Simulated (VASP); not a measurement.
BaSn5:

```xyz
6
Lattice="5.3873 0.0000 0.0000 -2.6937 4.6656 0.0000 0.0000 0.0000 7.3131" Properties=species:S:1:pos:R:3 pbc="T T T"
Ba    0.0000    0.0000    3.6565
Sn    2.6937    1.5552    5.8212
Sn    0.0000    0.0000    0.0000
Sn    2.6937    1.5552    1.4919
Sn    0.0000    3.1104    1.4919
Sn    0.0000    3.1104    5.8212
```

The cell is a database's computed one.

```yaml
Program: VASP 6.6.1
Task: relaxation of cell and atoms
Functional: AM05
Potentials_or_basis: VASP PAW PBE potentials, release 64 (Ba_sv, Sn_d)
Cutoff: 600 eV
k_mesh: 9 × 9 × 5
Occupations: methfessel-paxton, width 0.1 eV
Spin: no spin polarisation
```

At the start: pressure -1.6 GPa; volume 30.64 Å³/atom.

**Question.** Where does the relaxation end?

**Answer.** Over 10 steps the energy falls by 8.0 meV/atom and the volume is 29.26 Å³/atom (-4.5 %); space group P6/mmm (No. 191, to 0.05 Å).

Step by step:
```tsv
step	energy change (eV)	largest force (eV/Å)	pressure (GPa)	volume (Å³)
1	0.0000	0.0885	-1.63	183.81
2	-0.0373	0.1571	0.38	175.65
3	-0.0390	0.1094	0.02	177.01
4	-0.0390	0.1051	-0.03	177.14
5	-0.0417	0.0938	-0.04	176.92
6	-0.0463	0.0658	-0.05	176.34
7	-0.0451	0.0081	-0.03	175.17
8	-0.0475	0.0445	-0.04	175.86
9	-0.0479	0.0303	0.00	175.39
10	-0.0482	0.0007	-0.02	175.57
```

Final structure:
```
Ba Sn
1.0
     5.34655    0.00000    0.00000
    -2.67327    4.63025    0.00000
     0.00000    0.00000    7.09214
Ba Sn
1 5
Cartesian
  0.0000 0.0000 3.5461
  2.6733 1.5434 5.6175
  0.0000 0.0000 0.0000
  2.6733 1.5434 1.4747
  0.0000 3.0868 1.4747
  0.0000 3.0868 5.6175
```

Caveat: the PAW data sets were made with another functional, which shifts forces and pressure a little.

The AM05 cell relaxation behind this (6 atoms in its input) took 43 min (wall time) on 2 MPI ranks of AMD EPYC 7R43 (Zen 3). Command: `mpirun -np 2 vasp_std > vasp.out`. The host was shared with other jobs.
